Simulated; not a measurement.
ZrS3 (P2_1/m) from a database of computed structures at its r2SCAN+rVV10 geometry, run in a plane-wave code at 3 levels of theory. Non-magnetic throughout; all numbers are computed.

The PBE+SOC input:
```yaml
crystal:
  lattice:
    - [5.151866962, 0.0, 0.0059364137]
    - [0.0, 3.6378872123, 0.0]
    - [-1.1712166314, 0.0, 8.9329232665]
  atoms:
    - { symbol: Zr, position: [0.2847266681, 0.75, 0.6545999586] }
    - { symbol: Zr, position: [0.7152733319, 0.25, 0.3454000414] }
    - { symbol: S, position: [0.8736667787, 0.75, 0.1683995212] }
    - { symbol: S, position: [0.1263332213, 0.25, 0.8316004788] }
    - { symbol: S, position: [0.2374318251, 0.25, 0.4455089382] }
    - { symbol: S, position: [0.7625681749, 0.75, 0.5544910618] }
    - { symbol: S, position: [0.5271957257, 0.25, 0.8283992555] }
    - { symbol: S, position: [0.4728042743, 0.75, 0.1716007445] }
kpoints:
  mp_grid: { grid: [6, 8, 4] }
  band_path:
    path:
      - [0.0, 0.0, 0.0]
      - [0.0, 0.5, 0.0]
      - [0.0, 0.5, 0.5]
      - [0.0, 0.0, 0.5]
      - [-0.5, 0.0, 0.5]
      - [-0.5, 0.5, 0.5]
      - [-0.5, 0.5, 0.0]
      - [-0.5, 0.0, 0.0]
      - [0.213542, 0.0, -0.044271]
    npoints: 1
hamiltonian:
  xc: pbe
scf:
  occupations: { method: fermi_dirac, width: 0.02 }
  n_extra_bands: 12
magnetization:
  noncollinear: true
  spin_orbit: true
output:
  forces: true
  stress: true
  eigenvalues: true
  write_density: true
  write_potential: true
  elf: true
  volumetric_format: npy
```

Main results, then, where recorded, the levels near the gap in eV from the Fermi energy (columns number the bands from 0), one row a point of the path (Γ, Z, D, B, A, E, C₂, Y₂, (0.214, 0, -0.044)):
```
Crystal: 8 atoms, lattice volume = 167.445 Å³
Symmetry: 4 space group operations + 4 with time reversal
Magnetic group: BNS 11.51 (UNI 58)
```
```
Basis set: ecut = 420 eV, 3281 PW (Γ)
Bands: 72, of which v1, the nominal top of the filled ones, is band 60 counted from 1 (59 counted from 0)
k-points: 70 of 192
Free energy (F): -13791.578925 eV
Fermi energy:    7.946062 eV
--- Forces (eV/Å), atoms counted from 1 ---
  atom   1  Zr    -0.00237      0.00000    -0.02604
  atom   2  Zr      0.00237      0.00000      0.02604
  atom   3  S       0.20579      0.00000      0.02857
  atom   4  S     -0.20579      0.00000    -0.02857
  atom   5  S       0.00278      0.00000    -0.04355
  atom   6  S     -0.00278      0.00000      0.04355
  atom   7  S       0.20143      0.00000    -0.03167
  atom   8  S     -0.20143      0.00000      0.03167
--- Stress (GPa, compression-positive) ---
        1.929750       0.000000       0.033460
        0.000000       1.258186       0.000000
        0.033460       0.000000       1.723032
  P = ⅓ Tr σ = 1.6370 GPa (16.370 kbar)
```
```tsv
band_50	band_51	band_52	band_53	band_54	band_55	band_56	band_57	band_58	band_59	band_60	band_61	band_62	band_63	band_64	band_65
-1.039	-1.039	-0.990	-0.990	-0.911	-0.911	-0.686	-0.686	-0.604	-0.604	0.615	0.615	1.035	1.035	2.816	2.816
-2.335	-2.335	-2.108	-2.108	-2.108	-2.108	-1.354	-1.354	-1.354	-1.354	2.722	2.722	2.722	2.722	2.923	2.923
-2.346	-2.346	-2.226	-2.226	-2.226	-2.226	-1.340	-1.340	-1.340	-1.340	2.745	2.745	2.745	2.745	2.937	2.937
-1.035	-1.035	-0.928	-0.928	-0.883	-0.883	-0.754	-0.754	-0.642	-0.642	0.551	0.551	1.119	1.119	2.802	2.802
-2.126	-2.126	-1.591	-1.591	-1.001	-1.001	-0.845	-0.845	-0.810	-0.810	0.888	0.888	1.005	1.005	1.137	1.137
-2.455	-2.455	-2.035	-2.035	-2.035	-2.035	-1.552	-1.552	-1.552	-1.552	1.311	1.311	1.311	1.311	2.724	2.724
-2.393	-2.393	-2.088	-2.088	-2.088	-2.088	-1.430	-1.430	-1.430	-1.430	1.298	1.298	1.298	1.298	2.645	2.645
-2.164	-2.164	-1.116	-1.116	-0.786	-0.786	-0.735	-0.735	-0.651	-0.651	0.844	0.844	1.016	1.016	1.117	1.117
-1.491	-1.491	-0.936	-0.936	-0.882	-0.882	-0.742	-0.742	-0.556	-0.556	0.774	0.774	1.040	1.040	2.191	2.191
```

The PBE+SOC gap is indirect, 1.11 eV (k = (0.214, 0, -0.044) to B), below the direct gap of 1.19 eV at B.

Problem. Another run on the same cell gave
```
Basis set: ecut = 420 eV, 3281 PW (Γ)
Bands: 36, of which v1, the nominal top of the filled ones, is band 30 counted from 1 (29 counted from 0)
k-points: 18 of 32
hybrid outer 1: dexx = +5.169e-2 eV, tail = 3.77e-5 eV
hybrid outer 2: dexx = +2.204e-6 eV, tail = 1.46e-8 eV, Δε = 1.04e-3 eV, ΔF = 1.61e-3 eV/Å
Free energy (F): -13798.770346 eV
Fermi energy:    6.439643 eV
--- Forces (eV/Å), atoms counted from 1 ---
  atom   1  Zr      0.00057      0.00000      0.06500
  atom   2  Zr    -0.00057      0.00000    -0.06500
  atom   3  S     -0.26540      0.00000      0.18918
  atom   4  S       0.26540      0.00000    -0.18918
  atom   5  S       0.00216      0.00000      0.10852
  atom   6  S     -0.00216      0.00000    -0.10852
  atom   7  S     -0.26843      0.00000    -0.17640
  atom   8  S       0.26843      0.00000      0.17640
--- Stress (GPa, compression-positive) ---
       -0.639345       0.000000       0.025281
        0.000000      -0.182092       0.000000
        0.025280       0.000000      -0.135765
  P = ⅓ Tr σ = -0.3191 GPa (-3.191 kbar)
```
```tsv
band_25	band_26	band_27	band_28	band_29	band_30	band_31	band_32
-0.503	-0.496	-0.369	-0.123	-0.010	2.775	3.284	5.086
-2.000	-1.764	-1.764	-0.888	-0.888	5.021	5.021	5.393
-2.008	-1.887	-1.887	-0.874	-0.874	5.052	5.052	5.414
-0.479	-0.389	-0.368	-0.193	-0.051	2.718	3.358	5.112
-1.735	-1.104	-0.464	-0.306	-0.267	3.142	3.237	3.378
-2.053	-1.625	-1.625	-1.105	-1.105	3.651	3.651	4.981
-1.974	-1.701	-1.701	-0.982	-0.982	3.632	3.632	4.891
-1.776	-0.570	-0.248	-0.165	-0.107	3.093	3.236	3.351
-1.007	-0.377	-0.358	-0.190	0.010	2.956	3.278	4.459
```
Which level of theory and mesh gave it?

Solution. It is PBE0, judged by the exchange loop and the size of the gap (a near hybrid could fit too), on 4×4×2; the blocks that differ from the first input, but for the band path:
```yaml
kpoints:
  mp_grid: { grid: [4, 4, 2] }
hamiltonian:
  xc: pbe0
scf:
  occupations: { method: fixed }
  n_extra_bands: 6
```
(magnetization left out)
The PBE0 gap is indirect, 2.71 eV (k = (0.214, 0, -0.044) to B), below the direct gap of 2.77 eV at B. The mean pressure at these positions is -0.3 GPa, compression counted positive. The stress of a hybrid is loosely converged here.

r2SCAN0. Against the first input these blocks differ (the band path and keys that only write files left aside):
```yaml
kpoints:
  mp_grid: { grid: [4, 4, 2] }
hamiltonian:
  xc: r2scan0
scf:
  occupations: { method: fixed }
  n_extra_bands: 6
```
(magnetization left out)

```
Basis set: ecut = 500 eV, 4257 PW (Γ)
Bands: 36, of which v1, the nominal top of the filled ones, is band 30 counted from 1 (29 counted from 0)
k-points: 18 of 32
Exchange kernel: α = 0.2500, full range, Wigner–Seitz truncation, v(0) = 10401.4279 eV·Å³, q-mesh 4×4×2
hybrid outer 1: dexx = +3.007e-2 eV, tail = 4.25e-5 eV
hybrid outer 2: dexx = +6.822e-6 eV, tail = 1.16e-8 eV, Δε = 3.51e-3 eV, ΔF = 5.34e-3 eV/Å
Free energy (F): -13833.858183 eV
Fermi energy:    6.314317 eV
--- Forces (eV/Å), atoms counted from 1 ---
  atom   1  Zr      0.00080      0.00000      0.09227
  atom   2  Zr    -0.00080      0.00000    -0.09227
  atom   3  S     -0.38489      0.00000      0.15627
  atom   4  S       0.38489      0.00000    -0.15627
  atom   5  S       0.00107      0.00000      0.13038
  atom   6  S     -0.00107      0.00000    -0.13038
  atom   7  S     -0.38528      0.00000    -0.14327
  atom   8  S       0.38528      0.00000      0.14327
--- Stress (GPa, compression-positive) ---
       -0.977197       0.000000       0.007677
        0.000000      -0.107786       0.000000
        0.007677       0.000000      -0.337338
  P = ⅓ Tr σ = -0.4741 GPa (-4.741 kbar)
```
```tsv
band_25	band_26	band_27	band_28	band_29	band_30	band_31	band_32
-0.478	-0.471	-0.348	-0.144	-0.011	3.018	3.532	5.306
-2.006	-1.792	-1.792	-0.874	-0.874	5.268	5.268	5.662
-2.014	-1.915	-1.915	-0.861	-0.861	5.300	5.300	5.685
-0.454	-0.368	-0.340	-0.214	-0.056	2.961	3.606	5.332
-1.763	-1.104	-0.434	-0.302	-0.261	3.358	3.471	3.596
-2.073	-1.648	-1.648	-1.099	-1.099	3.854	3.854	5.208
-1.996	-1.721	-1.721	-0.977	-0.977	3.835	3.835	5.117
-1.804	-0.573	-0.245	-0.158	-0.088	3.309	3.473	3.570
-1.009	-0.369	-0.342	-0.166	0.008	3.199	3.523	4.678
```

With r2SCAN0 the valence top lies at k = (0.214, 0, -0.044) and the conduction bottom at B, 2.95 eV higher; the smallest vertical gap, at B, is 3.02 eV. With the atoms held, the mean pressure is -0.5 GPa (compression positive). The stress of a hybrid is loosely converged here.

Small level splittings and stresses of the hybrids carry the error of their coarser meshes.

Totals of different functionals, or with and without spin-orbit coupling, can't be compared.

Only the levels marked +SOC include spin-orbit coupling.

The meshes of the hybrids are coarse, so their gaps aren't converged to the digits shown.

Timing: 6 timed runs behind this (inputs of 8 atoms) needed 16 s to 2.4 min of wall time each (median 55 s), on 2 threads of AMD EPYC 7R13 (Zen 3), plus one NVIDIA H100 GPU for 3 of the runs. Among them: PBE band structure, 16 s on 2 threads; PBE0 single point, 67 s on one NVIDIA H100 GPU, with 2 threads; r2SCAN+rVV10 relaxation, 1.9 min on 2 threads; r2SCAN0 single point, 2.4 min on one NVIDIA H100 GPU, with 2 threads. The times give a sense of scale, and aren't a controlled comparison. The hosts were shared, so the times are rough. The program was a development build.
